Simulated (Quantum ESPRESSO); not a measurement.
# TiFe (Pm-3m) in Quantum ESPRESSO: further runs

Aim: see how the results for TiFe move with the level of theory and the settings. Levels: PBE, LDA. Tasks: phonons.

All numbers are computed with Quantum ESPRESSO 7.5; they aren't measurements. Logs are shortened: lines on timing, memory, paths and dates and some standing lists are left out, and cuts for length are marked.

**1. Starting point**

The structure is cubic, space group Pm-3m (No. 221). The conventional cell has a = 2.976 Å, b = 2.976 Å, c = 2.976 Å, α = 90.00°, β = 90.00°, γ = 90.00°. Fe (site symmetry m-3m) is surrounded by 8 Ti at 2.58 Å. Ti (site symmetry m-3m) is surrounded by 8 Fe at 2.58 Å.

**2. Phonons, PBE, collinear spin, ferromagnetic start**

pw.in

```
&CONTROL
  calculation = 'scf'
  prefix = 'pwscf'
  outdir = './tmp'
  pseudo_dir = './pseudo'
  tprnfor = .true.
  tstress = .true.
  disk_io = 'low'
/
&SYSTEM
  ibrav = 0
  nat = 2
  ntyp = 2
  ecutwfc = 36
  ecutrho = 216
  nbnd = 24
  occupations = 'smearing'
  smearing = 'mv'
  degauss = 0.01999163
  nspin = 2
  starting_magnetization(1) = 0.1875
  starting_magnetization(2) = 0.0833
/
&ELECTRONS
  conv_thr = 4d-10
  electron_maxstep = 120
  mixing_beta = 0.3
/
ATOMIC_SPECIES
Fe    55.8450 Fe.GGA_PBE-JTH.UPF
Ti    47.8670 Ti.GGA_PBE-JTH.UPF
CELL_PARAMETERS angstrom
   2.9760000000    0.0000000000    0.0000000000
   0.0000000000    2.9760000000    0.0000000000
   0.0000000000    0.0000000000    2.9760000000
ATOMIC_POSITIONS crystal
Fe     0.0000000000    0.0000000000    0.0000000000
Ti     0.5000000000    0.5000000000    0.5000000000
K_POINTS automatic
9 9 9 0 0 0
```

relax.in

```
&CONTROL
  calculation = 'vc-relax'
  prefix = 'pwscf'
  outdir = './tmp'
  pseudo_dir = './pseudo'
  tprnfor = .true.
  tstress = .true.
  disk_io = 'low'
  nstep = 40
  forc_conv_thr = 0.0001
  etot_conv_thr = 1d-06
/
&SYSTEM
  ibrav = 0
  nat = 2
  ntyp = 2
  ecutwfc = 36
  ecutrho = 216
  nbnd = 24
  occupations = 'smearing'
  smearing = 'mv'
  degauss = 0.01999163
  nspin = 2
  starting_magnetization(1) = 0.1875
  starting_magnetization(2) = 0.0833
/
&ELECTRONS
  conv_thr = 4d-10
  electron_maxstep = 120
  mixing_beta = 0.3
/
&IONS
  ion_dynamics = 'bfgs'
/
&CELL
  cell_dynamics = 'bfgs'
  press = 0
  press_conv_thr = 0.2
/
ATOMIC_SPECIES
Fe    55.8450 Fe.GGA_PBE-JTH.UPF
Ti    47.8670 Ti.GGA_PBE-JTH.UPF
CELL_PARAMETERS angstrom
   2.9760000000    0.0000000000    0.0000000000
   0.0000000000    2.9760000000    0.0000000000
   0.0000000000    0.0000000000    2.9760000000
ATOMIC_POSITIONS crystal
Fe     0.0000000000    0.0000000000    0.0000000000
Ti     0.5000000000    0.5000000000    0.5000000000
K_POINTS automatic
9 9 9 0 0 0
```

scf2.in

```
&CONTROL
  calculation = 'scf'
  prefix = 'pwscf'
  outdir = './tmp'
  pseudo_dir = './pseudo'
  tprnfor = .true.
  tstress = .true.
  disk_io = 'low'
/
&SYSTEM
  ibrav = 0
  nat = 2
  ntyp = 2
  ecutwfc = 36
  ecutrho = 216
  nbnd = 24
  occupations = 'smearing'
  smearing = 'mv'
  degauss = 0.01999163
  nspin = 2
  starting_magnetization(1) = 0.1875
  starting_magnetization(2) = 0.0833
/
&ELECTRONS
  conv_thr = 1d-13
  electron_maxstep = 120
  mixing_beta = 0.3
  startingpot = 'file'
  startingwfc = 'file'
/
ATOMIC_SPECIES
Fe    55.8450 Fe.GGA_PBE-JTH.UPF
Ti    47.8670 Ti.GGA_PBE-JTH.UPF
CELL_PARAMETERS angstrom
   2.9450560851    0.0000000000    0.0000000000
   0.0000000000    2.9450560851    0.0000000000
   0.0000000000    0.0000000000    2.9450560851
ATOMIC_POSITIONS crystal
Fe     0.0000000000    0.0000000000    0.0000000000
Ti     0.5000000000    0.5000000000    0.5000000000
K_POINTS automatic
9 9 9 0 0 0
```

ph.in

```
phonons of TiFe
&INPUTPH
  prefix = 'pwscf'
  outdir = './tmp'
  tr2_ph = 1d-16
  fildyn = 'dyn'
  niter_ph = 60
  alpha_mix(1) = 0.4
/
0.0000000000 0.0000000000 0.0000000000
```

dynmat.in

```
&INPUT
  fildyn = 'dyn'
  asr = 'crystal'
  filout = 'dynmat.disp'
  fileig = 'dynmat.eig'
/
```

Potentials or basis: JTH 2.0 PBE.

Started as:

```console
$ OMP_NUM_THREADS=1 pw.x -in pw.in > pw.out
$ OMP_NUM_THREADS=1 pw.x -in relax.in > relax.out
$ OMP_NUM_THREADS=1 pw.x -in scf2.in > scf2.out
$ OMP_NUM_THREADS=1 ph.x -in ph.in > ph.out
$ OMP_NUM_THREADS=1 dynmat.x -in dynmat.in > dynmat.out
```

pw.out:

```text
This program is part of the open-source Quantum ESPRESSO suite
     for quantum simulation of materials; please cite
         "P. Giannozzi et al., J. Phys.:Condens. Matter 21 395502 (2009);
         "P. Giannozzi et al., J. Phys.:Condens. Matter 29 465901 (2017);
         "P. Giannozzi et al., J. Chem. Phys. 152 154105 (2020);
     in publications or presentations arising from this work. More details at

     file Fe.GGA_PBE-JTH.UPF: wavefunction(s)  3S 4S 3P 0P 0D renormalized
     file Ti.GGA_PBE-JTH.UPF: wavefunction(s)  4S 3P 0P 3D 0D renormalized
     Message from routine setup:
     using ibrav=0 with symmetry is DISCOURAGED, use correct ibrav instead

     G-vector sticks info
     --------------------
     sticks:   dense  smooth     PW     G-vecs:    dense   smooth      PW
     Sum         553     357    121                 9627     5185     949

     Using Slab Decomposition

     bravais-lattice index     =            0
     lattice parameter (alat)  =       5.6238  a.u.
     unit-cell volume          =     177.8670 (a.u.)^3
     number of atoms/cell      =            2
     number of atomic types    =            2
     number of electrons       =        28.00
     number of Kohn-Sham states=           24
     kinetic-energy cutoff     =      36.0000  Ry
     charge density cutoff     =     216.0000  Ry
     scf convergence threshold =      4.0E-10
     mixing beta               =       0.3000
     number of iterations used =            8  plain     mixing
     Exchange-correlation= SLA PW PBX PBC
                           (   1   4   3   4   0   0   0)

     celldm(1)=   5.623825  celldm(2)=   0.000000  celldm(3)=   0.000000
     celldm(4)=   0.000000  celldm(5)=   0.000000  celldm(6)=   0.000000

     crystal axes: (cart. coord. in units of alat)
               a(1) = (   1.000000   0.000000   0.000000 )
               a(2) = (   0.000000   1.000000   0.000000 )
               a(3) = (   0.000000   0.000000   1.000000 )

     reciprocal axes: (cart. coord. in units 2 pi/alat)
               b(1) = (  1.000000  0.000000  0.000000 )
               b(2) = (  0.000000  1.000000  0.000000 )
               b(3) = (  0.000000  0.000000  1.000000 )

     PseudoPot. # 1 for Fe read from file:
     Fe.GGA_PBE-JTH.UPF
     Pseudo is Projector augmented-wave + core cor, Zval = 16.0
     Generated using ATOMPAW code
     Shape of augmentation charge: SINC**2
     Using radial grid of 1038 points,  6 beta functions with:
                l(1) =   0
                l(2) =   0
                l(3) =   1
                l(4) =   1
                l(5) =   2
                l(6) =   2
     Q(r) pseudized with 0 coefficients

     PseudoPot. # 2 for Ti read from file:
     Ti.GGA_PBE-JTH.UPF
     Pseudo is Projector augmented-wave + core cor, Zval = 12.0
     Generated using ATOMPAW code
     Shape of augmentation charge: BESSEL
     Using radial grid of 1024 points,  6 beta functions with:
                l(1) =   0
                l(2) =   0
                l(3) =   1
                l(4) =   1
                l(5) =   2
                l(6) =   2
     Q(r) pseudized with 0 coefficients

     atomic species   valence    mass     pseudopotential
     Fe               16.00    55.84500     Fe( 1.00)
     Ti               12.00    47.86700     Ti( 1.00)

     Starting magnetic structure
     atomic species   magnetization
     Fe              0.188
     Ti              0.083

     48 Sym. Ops., with inversion, found

   Cartesian axes

     site n.     atom                  positions (alat units)
         1        Fe     tau(   1) = (   0.0000000   0.0000000   0.0000000  )
         2        Ti     tau(   2) = (   0.5000000   0.5000000   0.5000000  )

     number of k points=    35  Marzari-Vanderbilt smearing, width (Ry)=  0.0200
                       cart. coord. in units 2pi/alat
        k(    1) = (   0.0000000   0.0000000   0.0000000), wk =   0.0013717
        k(    2) = (   0.0000000   0.0000000   0.1111111), wk =   0.0082305
        k(    3) = (   0.0000000   0.0000000   0.2222222), wk =   0.0082305
        k(    4) = (   0.0000000   0.0000000   0.3333333), wk =   0.0082305
        k(    5) = (   0.0000000   0.0000000   0.4444444), wk =   0.0082305
        k(    6) = (   0.0000000   0.1111111   0.1111111), wk =   0.0164609
[... 27 lines left out ...]
        k(   34) = (   0.3333333   0.4444444   0.4444444), wk =   0.0329218
        k(   35) = (   0.4444444   0.4444444   0.4444444), wk =   0.0109739

     Dense  grid:     9627 G-vectors     FFT dimensions: (  27,  27,  27)

     Smooth grid:     5185 G-vectors     FFT dimensions: (  24,  24,  24)

     Check: negative core charge=   -0.000062
     Generating pointlists ...
     new r_m :   0.3572 (alat units)  2.0090 (a.u.) for type    1
     new r_m :   0.3572 (alat units)  2.0090 (a.u.) for type    2

     Initial potential from superposition of free atoms

     starting charge      27.9953, renormalised to      28.0000
     Starting wfcs are   36 randomized atomic wfcs

     Self-consistent Calculation

     iteration #  1     ecut=    36.00 Ry     beta= 0.30
     Davidson diagonalization with overlap
     ethr =  1.00E-02,  avg # of iterations =  5.4

     total energy              =    -512.81974167 Ry
     estimated scf accuracy    <       0.68747343 Ry

     total magnetization       =     1.35 Bohr mag/cell
     absolute magnetization    =     1.98 Bohr mag/cell

     iteration #  2     ecut=    36.00 Ry     beta= 0.30
     Davidson diagonalization with overlap
     ethr =  2.46E-03,  avg # of iterations =  2.0

     total energy              =    -512.76789909 Ry
     estimated scf accuracy    <       1.92011311 Ry

     total magnetization       =     0.59 Bohr mag/cell
     absolute magnetization    =     1.21 Bohr mag/cell
[... 151 lines left out ...]
     iteration # 18     ecut=    36.00 Ry     beta= 0.30
     Davidson diagonalization with overlap
     ethr =  6.44E-10,  avg # of iterations =  2.0

     total energy              =    -513.03071721 Ry
     estimated scf accuracy    <       0.00000001 Ry

     total magnetization       =     0.00 Bohr mag/cell
     absolute magnetization    =     0.00 Bohr mag/cell

     iteration # 19     ecut=    36.00 Ry     beta= 0.30
     Davidson diagonalization with overlap
     ethr =  3.74E-11,  avg # of iterations =  2.2

     Magnetic moment per site  (integrated on atomic sphere of radius R)
     atom   1 (R=0.357)  charge= 14.7447  magn= -0.0000
     atom   2 (R=0.357)  charge= 10.0226  magn=  0.0000

     End of self-consistent calculation

 ------ SPIN UP ------------

          k = 0.0000 0.0000 0.0000 (   619 PWs)   bands (ev):

   -68.9503 -38.9858 -34.9978 -34.9978 -34.9978 -15.0935 -15.0935 -15.0935
    10.5311  14.3133  14.3133  16.9525  16.9525  16.9525  19.1768  19.1768
    21.0139  21.0139  21.0139  27.3630  27.3630  27.3630  33.8835  33.8835

          k = 0.0000 0.0000 0.1111 (   651 PWs)   bands (ev):

   -68.9499 -38.9830 -35.0040 -34.9998 -34.9998 -15.1311 -15.0911 -15.0911
    10.7796  14.4314  14.4336  16.9333  16.9333  17.0043  19.0291  19.2299
    20.6710  20.6710  20.9458  26.2933  27.9498  27.9498  33.7746  34.4906

          k = 0.0000 0.0000 0.2222 (   655 PWs)   bands (ev):

   -68.9491 -38.9759 -35.0132 -34.9988 -34.9988 -15.2253 -15.0851 -15.0851
    11.4904  14.7178  14.7735  16.8982  16.8982  17.1481  18.6112  19.3230
    19.9469  19.9469  20.7661  24.3270  29.4123  29.4123  33.4732  35.0095
[... 181 lines left out ...]
          k = 0.3333 0.4444 0.4444 (   649 PWs)   bands (ev):

   -68.9427 -38.9011 -35.0324 -35.0323 -35.0228 -15.3296 -15.3293 -15.2618
    15.2891  15.4825  15.7354  15.8153  16.4724  16.5505  18.1307  18.3129
    20.6395  21.1609  24.1324  24.9640  26.6168  27.5156  28.8967  30.4058

          k = 0.4444 0.4444 0.4444 (   654 PWs)   bands (ev):

   -68.9421 -38.8941 -35.0319 -35.0319 -35.0314 -15.3242 -15.3242 -15.3239
    15.6249  15.7999  15.7999  16.1029  16.1070  16.1070  18.1045  18.1045
    21.1856  21.1856  25.3883  26.4241  26.5973  26.5973  28.6927  28.6927

 ------ SPIN DOWN ----------

          k = 0.0000 0.0000 0.0000 (   619 PWs)   bands (ev):

   -68.9502 -38.9858 -34.9978 -34.9978 -34.9978 -15.0935 -15.0935 -15.0935
    10.5311  14.3134  14.3134  16.9524  16.9524  16.9524  19.1769  19.1769
    21.0139  21.0139  21.0139  27.3631  27.3631  27.3631  33.8835  33.8835

          k = 0.0000 0.0000 0.1111 (   651 PWs)   bands (ev):

   -68.9499 -38.9830 -35.0040 -34.9998 -34.9998 -15.1310 -15.0911 -15.0911
    10.7797  14.4314  14.4337  16.9332  16.9332  17.0043  19.0292  19.2300
    20.6710  20.6710  20.9458  26.2933  27.9498  27.9498  33.7746  34.4906

          k = 0.0000 0.0000 0.2222 (   655 PWs)   bands (ev):

   -68.9491 -38.9758 -35.0132 -34.9988 -34.9988 -15.2253 -15.0851 -15.0851
    11.4904  14.7179  14.7736  16.8981  16.8981  17.1480  18.6113  19.3231
    19.9470  19.9470  20.7661  24.3270  29.4123  29.4123  33.4732  35.0095
[... 181 lines left out ...]
          k = 0.3333 0.4444 0.4444 (   649 PWs)   bands (ev):

   -68.9427 -38.9011 -35.0324 -35.0323 -35.0228 -15.3296 -15.3293 -15.2618
    15.2891  15.4825  15.7353  15.8153  16.4725  16.5505  18.1308  18.3130
    20.6395  21.1609  24.1325  24.9640  26.6168  27.5157  28.8967  30.4059

          k = 0.4444 0.4444 0.4444 (   654 PWs)   bands (ev):

   -68.9421 -38.8941 -35.0319 -35.0319 -35.0314 -15.3242 -15.3242 -15.3239
    15.6249  15.7999  15.7999  16.1029  16.1071  16.1071  18.1046  18.1046
    21.1856  21.1856  25.3884  26.4241  26.5974  26.5974  28.6927  28.6927

     the Fermi energy is    17.8554 ev

!    total energy              =    -513.03071724 Ry
     total all-electron energy =      -513.030717 Ry
     estimated scf accuracy    <          1.6E-10 Ry
     smearing contrib. (-TS)   =       0.00041172 Ry
     internal energy E=F+TS    =    -513.03112896 Ry

     The total energy is F=E-TS. E is the sum of the following terms:
     one-electron contribution =    -157.08341311 Ry
     hartree contribution      =      73.45348914 Ry
     xc contribution           =     -39.45463067 Ry
     ewald contribution        =    -256.56246738 Ry
     one-center paw contrib.   =    -133.38410694 Ry

     total magnetization       =     0.00 Bohr mag/cell
     absolute magnetization    =     0.00 Bohr mag/cell

     convergence has been achieved in  19 iterations

     Forces acting on atoms (cartesian axes, Ry/au):

     atom    1 type  1   force =     0.00000000    0.00000000    0.00000000
     atom    2 type  2   force =     0.00000000    0.00000000    0.00000000

     Total force =     0.000000     Total SCF correction =     0.000000

     Computing stress (Cartesian axis) and pressure

          total   stress  (Ry/bohr**3)                   (kbar)     P=      -59.96
  -0.00040758   0.00000000   0.00000000          -59.96        0.00        0.00
   0.00000000  -0.00040758   0.00000000            0.00      -59.96        0.00
   0.00000000   0.00000000  -0.00040758            0.00        0.00      -59.96

=------------------------------------------------------------------------------=
   JOB DONE.
=------------------------------------------------------------------------------=
```

It took 13 min on 1 thread of Arm Neoverse V2, shared host; peak memory 0.18 GiB.

What came out:

| Property | Result |
| --- | --- |
| Free energy | -6980.1378 eV |
| Band gap on the k mesh | none (metal or under the smearing width) |
| Net moment | 0.00 μB per cell |
| Absolute moment | 0.00 μB per cell |
| Valence electrons inside the program's atomic spheres | Fe 14.74; Ti 10.02 |
| Highest phonon frequency at Γ | 247 cm⁻¹ |

Phonon frequencies in cm⁻¹ (negative: imaginary):
```tsv
q point	frequencies
(0.000, 0.000, 0.000)	30 30 30 247 247 247
```

Optical modes at Γ, degenerate ones joined:
| cm⁻¹ | components | symmetry | active in |
| --- | --- | --- | --- |
| 247 | 3 | T1u | IR |

Caveat: the mesh is thin for the phonons of a metal; the cutoff is too short for stress, so the log's stress isn't used; the cutoff is low for these files, which shifts pressure and relaxed volume; the starting moments collapsed, and a magnetic state may lie lower; the cutoff lies well under what these potentials need, so the values aren't converged; before the sum rule the acoustic modes lie tens of cm⁻¹ from zero, a sign that the density grid also shifts the optical modes.

(Part 1 of 2 ends here.)
